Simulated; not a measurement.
An input (plane waves, PAW) for W₂B that has something wrong with it:

```yaml
crystal:
  lattice:
    - [-2.7912728232, 2.7912728232, 2.393733394]
    - [2.7912728232, -2.7912728232, 2.393733394]
    - [2.7912728232, 2.7912728232, -2.393733394]
  atoms:
    - { symbol: B, position: [0.25, 0.25, 0.0] }
    - { symbol: B, position: [0.75, 0.75, 0.0] }
    - { symbol: W, position: [0.670553366175, 0.170553366175, 0.84110673235] }
    - { symbol: W, position: [0.170553366175, 0.329446633825, 0.5] }
    - { symbol: W, position: [0.329446633825, 0.829446633825, 0.15889326765] }
    - { symbol: W, position: [0.829446633825, 0.670553366175, 0.5] }
basis:
  ecutwfc: 420
  ecutrho_ratio: 4
kpoints:
  mp_grid: { grid: [8, 8, 8] }
hamiltonian:
  xc: pbe
  hubbard: { sites: [{ species: W, l: d, u_eff: 40.0 }] }
scf:
  occupations: { method: gaussian, width: 0.05 }
  max_iter: 100
output:
  forces: true
  stress: true
```

Launched as:
```sh
dft run input.yaml --threads 4 --pin off --max-ram 7168MiB --backend cpu --events-out ev --progress --plain --runs-dir out
```

**Question.** What is wrong with it?

**Answer.** An enormous U. Against the sound input: hamiltonian.hubbard: {"sites": [{"species": "W", "l": "d", "u_eff": 40.0}]} (the cap on iterations is only a precaution).

What the program printed:

SCF trace (energy estimate counted from the last row):
```tsv
iteration	ΔE (eV)	density residual (eV)
1	102.457	3.66e1
2	107.564	5.65e0
3	87.904	2.73e0
4	68.865	1.80e0
5	42.003	3.72e0
6	24.960	1.16e0
7	10.210	4.23e0
8	3.947	1.79e0
9	14.037	2.95e0
10	1.942	1.05e0
11	5.574	1.12e0
…	…	…
15	1.0e-06	2.08e-4
16	-4.0e-06	1.48e-5
17	-1.0e-06	4.44e-7
18	0.000	1.83e-8
```

```
SCF 1 converged in 18 iterations: F = -41760.797645 eV  dr2 = 1.83e-8
SCF converged after 18 iterations
Free energy (F): -41760.797645 eV
E sigma→0 (E₀):  -41760.795853 eV
Entropy (-TS):   -0.003585 eV (-0.597 meV/atom)
Fermi energy:    25.509131 eV
--- Forces (eV/Å), atoms counted from 1 ---
  atom   1  B      0.00000000     0.00000000     0.00000000
  atom   2  B      0.00000000     0.00000000     0.00000000
  atom   3  W      0.70978125     0.70978125     0.00000000
  atom   4  W     -0.70978125     0.70978125     0.00000000
  atom   5  W     -0.70978125    -0.70978125     0.00000000
  atom   6  W      0.70978125    -0.70978125     0.00000000
--- Stress (GPa, compression-positive) ---
      208.020109       0.000000       0.000000
        0.000000     208.020109       0.000000
        0.000000       0.000000     232.525661
  P = ⅓ Tr σ = 216.1886 GPa (2161.886 kbar)
```

The run converged all the same; its pressure of 216 GPa shows the fault against the sound run's. It ran for 9.5 s on 4 threads of Arm Neoverse V2, with other jobs on the host, peak memory 0.56 GiB. The run before the change (PBE, 420 eV, 8×8×8 mesh) gave:

```tsv
run	P (GPa)	gap on the mesh (eV)	cell moment (μB)	largest force component (eV/Å)
sound	0.0	metal	–	0.001
spoiled	216.2	metal	–	0.710
```

The chain of runs began from a cell as deposited in COD, expanded in volume.
